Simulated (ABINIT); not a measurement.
Crystal: LuAs.

```xyz
2
Lattice="0.0000 2.8382 2.8382 2.8382 0.0000 2.8382 2.8382 2.8382 0.0000" Properties=species:S:1:pos:R:3 pbc="T T T"
Lu    2.8382    2.8382    2.8382
As    0.0000    0.0000    0.0000
```

The cell is a database's computed one.

Base run:

* Program: ABINIT 10.8.3 (patched build)
* Functional: AM05
* Potentials or basis: JTH PAW PBE v2.0
* Cutoff: 626 eV
* k mesh: 8 × 8 × 8
* Occupations: fermi-dirac, width 0.05 eV
* Spin: no spin polarisation

Its results: band gap on the k mesh none (metal or under the smearing width); pressure -3.0 GPa.

Question: The run is repeated on the same cell with these changes: functional from AM05 to PW91. What comes out?

Answer: Band gap on the k mesh none (metal or under the smearing width); pressure 0.5 GPa.

PW91 binds less tightly than AM05, so the same cell stands under more pressure.

Caveats: the PAW data sets were made with another functional, which shifts forces and pressure a little; spin-orbit coupling is left out, which moves the levels of the heavy elements.

Wall time of the runs with 2 atoms in the input: PW91 band structure, 4.6 min; AM05 band structure, 5.8 min. They ran on one thread of Arm Neoverse V1. Launch command: `abinit run.abi > log 2>&1`. The times give a sense of scale, and aren't a controlled comparison. The hosts were shared, so the times are rough.
